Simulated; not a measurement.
**InP: equation of state with PBE**

Crystal: InP.

```
In P
1.0
     4.16811    0.00000    0.00000
    -2.08406    3.60969    0.00000
     0.00000    0.00000    6.83999
In P
2 2
Cartesian
  0.0000 2.4065 0.0013
  2.0841 1.2032 3.4213
  0.0000 2.4065 2.5637
  2.0841 1.2032 5.9837
```

Measurements of this composition are mostly on another form, of space group No. 216.

```
Program             : unnamed code
Task                : equation of state
Functional          : PBE
Potentials or basis : built-in PAW
Cutoff              : 420 eV
Density cutoff      : 1680 eV
k mesh              : 7 × 7 × 4
Occupations         : fermi-dirac, width 0.05 eV
Spin                : no spin polarisation
```

```json
{"Equilibrium volume": "26.45 Å³/atom", "Bulk modulus at fixed shape and positions": "59 GPa", "Pressure derivative of the bulk modulus": "4.7"}
```

Energy against volume, from the lowest point:
```tsv
volume (Å³/atom)	energy (meV/atom)
24.184	42.12
24.699	24.03
25.213	11.35
25.728	3.51
26.242	0.00
26.757	0.38
27.272	4.22
```

All runs of the series together: 15 s on 2 threads of Intel(R) Xeon(R) 6975P-C (Granite Rapids) (shared host).

Caveat: the cell was scaled at fixed shape and fractional positions, which overstates the stiffness of a crystal with free parameters, most of all of layers and chains.
